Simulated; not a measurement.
**KYO2: convergence and cost**

The task here is to estimate one member of a computed series from the others.

Method: DFT r2SCAN, scalar-relativistic, plane waves, PAW.

### Starting point

The structure is trigonal, space group R-3m (No. 166). Conventional cell: a = 3.456 Å, b = 3.456 Å, c = 18.582 Å, α = 90.00°, β = 90.00°, γ = 120.00°. K (site symmetry -3m) has 6 O at 2.79 Å as nearest neighbours. Y (site symmetry -3m) has 6 O at 2.30 Å as nearest neighbours. O (site symmetry 3m) is surrounded by 3 Y at 2.30 Å and 3 K at 2.79 Å.

Coordinates:

```xyz
4
Lattice="1.7282 0.9978 6.1941 -1.7282 0.9978 6.1941 0.0000 -1.9956 6.1941" Properties=species:S:1:pos:R:3 pbc="T T T"
K     0.0000    0.0000    0.0000
Y     0.0000    0.0000    9.2911
O     0.0000    0.0000    4.2503
O     0.0000    0.0000   14.3320
```

The structure comes from the Materials Project (structure only); it is used as listed.

The first run:

input.yaml reads:

```yaml
crystal:
  lattice:
    - [1.7282479152, 0.9978043991, 6.1940956399]
    - [-1.7282479152, 0.9978043991, 6.1940956399]
    - [0.0, -1.9956087982, 6.1940956399]
  atoms:
    - { symbol: K, position: [0.0, 0.0, 0.0] }
    - { symbol: "Y", position: [0.5, 0.5, 0.5] }
    - { symbol: O, position: [0.22872689, 0.22872689, 0.22872689] }
    - { symbol: O, position: [0.77127311, 0.77127311, 0.77127311] }
basis:
  ecutwfc: 500
kpoints:
  mp_grid: { grid: [6, 6, 6] }
hamiltonian:
  xc: r2scan
scf:
  occupations: { method: gaussian, width: 0.1 }
output:
  forces: true
  stress: true
  eigenvalues: true
```

Steps of the session up to this table: A first look at the start; The base run; K-point mesh: 3×3×3; K-point mesh: 6×6×6; K-point mesh: 12×12×12.

One of the session's tables, all rows but one given; the rest of the session is left out.

It belongs to the step «What the k-point mesh changes». 

| mesh | ΔE (meV/atom) | gap on the mesh (eV) |
| --- | --- | --- |
| 3×3×3 | ? | ? |
| 6×6×6 | 0.03 | 4.554 |
| 9×9×9 | 0.00 | 4.609 |
| 12×12×12 | 0.00 | 4.554 |

**Question.** Estimate the row for 3×3×3.

As computed: ΔE (meV/atom): 6.52; gap on the mesh (eV): 4.896. In the column «ΔE (meV/atom)» it is the highest.

Cost: 6 of the runs behind this (r2SCAN single point; inputs of 4 atoms) took 1.3 to 11 s of wall time each (median 2.9 s), on 2 threads (processor not recorded). The program was a development build.
